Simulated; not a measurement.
The system is ReSe2.

```
CELL_PARAMETERS angstrom
6.60650 0.00000 0.00000
-3.25054 5.88107 0.00000
-1.73319 -1.20207 6.38798
ATOMIC_POSITIONS crystal
Re 0.25260 0.69730 0.50570
Re 0.74740 0.30270 0.49430
Re 0.69620 0.69800 0.50630
Re 0.30380 0.30200 0.49370
Se 0.01070 0.87790 0.29110
Se 0.98930 0.12210 0.70890
Se 0.01700 0.63800 0.77800
Se 0.98300 0.36200 0.22200
Se 0.51250 0.64000 0.77720
Se 0.48750 0.36000 0.22280
Se 0.51070 0.87790 0.29110
Se 0.48930 0.12210 0.70890
```

Base run:

| Item | Value |
| --- | --- |
| Program | unnamed code |
| Functional | PBE |
| Potentials or basis | built-in PAW |
| Cutoff | 420 eV (not typed: the program's choice for these potentials) |
| k mesh | 5 × 5 × 4 |
| Occupations | fermi-dirac, width 0.05 eV |
| Spin | no spin polarisation |

Its results: band gap on the k mesh 0.72 eV, indirect (least direct gap 0.89 eV); pressure 7.3 GPa; largest force 2.955 eV/Å.

The run is repeated on the same cell with these changes: functional from PBE to r2SCAN; cutoff from 420 eV (not typed: the program's choice for these potentials) to 500 eV (not typed: the program's choice for these potentials). What comes out?

Band gap on the k mesh 0.83 eV, indirect (least direct gap 0.98 eV); pressure 5.0 GPa; largest force 2.618 eV/Å.

r2SCAN gives the wider gap, since meta-GGAs in the generalised Kohn-Sham scheme recover part of the derivative discontinuity.

Caveats: spin-orbit coupling is left out, which moves the levels of the heavy elements; forces of over 1 eV/Å show positions far from the minimum, so gaps and moduli don't describe the material at rest; the PAW data sets come from PBE, with cores solved anew for the run's functional, which leaves a small shift of forces and pressure (some runs).

Wall times with 12 atoms in the input: PBE band structure, 96 s; r2SCAN band structure, 3.3 min. They ran on 4 threads of Intel Xeon at 2.5 GHz (Skylake/Cascade Lake). Launch command: `dft run input.yaml --threads 4 --pin off --max-ram 11264MiB --backend cpu --events-out ev --progress --plain --runs-dir out`. Each time covers all that its run computed. The hosts were shared with other jobs. The program was a development build.
